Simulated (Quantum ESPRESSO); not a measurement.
AlRh under changes of volume

One of the cells (13.196 Å³/atom); the others are scaled copies at fixed shape and fractional positions:

```xyz
2
Lattice="2.9773 0.0000 0.0000 0.0000 2.9773 0.0000 0.0000 0.0000 2.9773" Properties=species:S:1:pos:R:3 pbc="T T T"
Rh    1.4887    1.4887    1.4887
Al    0.0000    0.0000    0.0000
```

The cell comes from a database or a generator and needn't be the stable form of this composition.

```yaml
Program: Quantum ESPRESSO 7.5
Functional: LDA
Potentials_or_basis: GBRV 1.5 LDA
Cutoff: 612 eV
Density_cutoff: 4898 eV
k_mesh: 9 × 9 × 9
Occupations: fermi-dirac, width 0.05 eV
Spin: no spin polarisation
```

```csv
volume (Å³/atom),energy over the lowest point (meV/atom),pressure (GPa)
12.404,?,?
12.668,1.15,3.1
12.932,0.00,-1.7
13.196,6.20,-5.9
13.460,18.98,-9.6
13.724,37.62,-13.0
13.988,61.55,-16.0
```

**Question.** What does the run at 12.404 Å³/atom give?

**Answer.** Energy over the lowest point 10.57 meV/atom; pressure 8.4 GPa.

Worked out: A Birch-Murnaghan fit of order 3 (a polynomial in V^(-2/3)) to the other rows has its minimum at 12.84 Å³/atom with B0 = V·E''(V) = 225 GPa and B' = 4.4. It gives 10.51 meV/atom at 12.404 Å³/atom, against the run's 10.57, and -dE/dV = 8.4 GPa, against 8.4.

Energies are extrapolated to zero smearing.

Run times: 7 timed runs behind this (LDA single point; inputs of 2 atoms) took 5.3 to 5.6 s of wall time each (median 5.5 s), on 2 MPI ranks of Arm Neoverse V1. Launch command: `OMP_NUM_THREADS=1 mpirun -n 2 pw.x -nk 2 -in pw.in > pw.out`. The hosts were shared, so the times are rough.
